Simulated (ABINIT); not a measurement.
A calculation with ABINIT 10.8.3 (patched build) of InRh (ASE script, structure from a POSCAR):

Contents of run.py:

```python
import json, os
import numpy as np
from ase.units import GPa
from ase.calculators.abinit import Abinit, AbinitProfile
from ase.io import read

atoms = read('POSCAR')

profile = AbinitProfile(command='abinit', pp_paths=[os.path.abspath('pseudos')])
params = dict(
    pps='pawxml', xc='PBE',
    ecut=598.6505,
    pawecutdg=1197.301,
    kptopt=1,
    ngkpt=[8, 8, 8],
    nshiftk=1,
    shiftk=[0.0, 0.0, 0.0],
    ixc=11,
    nband=19,
    occopt=3,
    tsmear=0.05,
    nstep=100,
    tolvrs=1e-09,
    prtwf=0,
    prtden=0,
)

atoms.calc = Abinit(profile=profile, directory='run', **params)
energy = atoms.get_potential_energy()
forces = atoms.get_forces()
stress = atoms.get_stress()
print(f'energy {energy:.6f} eV')
print('forces (eV/A)')
print(np.round(forces, 5))
print('stress (GPa, Voigt, tension positive)', np.round(stress / GPa, 4))
json.dump(dict(energy=energy, forces=forces.tolist(), stress=stress.tolist(), cell=atoms.cell.tolist(), frac=atoms.get_scaled_positions(wrap=False).tolist()), open('results.json', 'w'))
```

POSCAR

```
InRh
1.0
    3.1960000000      0.0000000000      0.0000000000
    0.0000000000      3.1960000000      0.0000000000
    0.0000000000      0.0000000000      3.1960000000
In Rh
1 1
Direct
    0.5000000000      0.5000000000      0.5000000000
    0.0000000000      0.0000000000      0.0000000000
```

Potentials or basis: JTH PAW PBE v2.0.

Command:

```bash
$ python run.py
```

Write the same calculation in another form: native input, structure from a POSCAR.

As run:

run.abi

```
# Pseudopotentials
pp_dirpath "./"
pseudos "In.GGA_PBE-JTH.xml, Rh.GGA_PBE-JTH.xml"

# Structure
structure "poscar:POSCAR"
natom 2

# Plane-wave basis
ecut 22.0
pawecutdg 44.0

# k points
kptopt 1
ngkpt 8 8 8
nshiftk 1
shiftk 0.0 0.0 0.0

# Exchange and correlation
ixc 11

# Bands and occupations
nband 19
occopt 3
tsmear 0.05 eV

# SCF cycle
nstep 100
tolvrs 1.0e-9

# Output
iomode 3
prtwf 0
prtden 0
prteig 0
prtebands 0
```

Contents of POSCAR:

```
InRh
1.0
    3.1960000000      0.0000000000      0.0000000000
    0.0000000000      3.1960000000      0.0000000000
    0.0000000000      0.0000000000      3.1960000000
In Rh
1 1
Direct
    0.5000000000      0.5000000000      0.5000000000  In
    0.0000000000      0.0000000000      0.0000000000  Rh
```

Potentials or basis: JTH PAW PBE v2.0.

Launch:

```console
$ abinit run.abi > log 2>&1
```

Both were run:

|  | ASE script, structure from a POSCAR | native input, structure from a POSCAR |
| --- | --- | --- |
| Pressure | 6.2 GPa | 6.2 GPa |
| Band gap on the k mesh | none (metal or under the smearing width) | none (metal or under the smearing width) |
| Valence electrons inside the program's atomic spheres | In 11.33; Rh 14.97 | In 11.33; Rh 14.97 |

Keys that steer only the numerical path or the files written may differ.

Cost: of two timed runs behind this (PBE single point; inputs of 2 atoms), the shorter took 23 s of wall time and the longer 25 s, on one thread of Arm Neoverse V1. The hosts were shared with other jobs, which can slow a run.
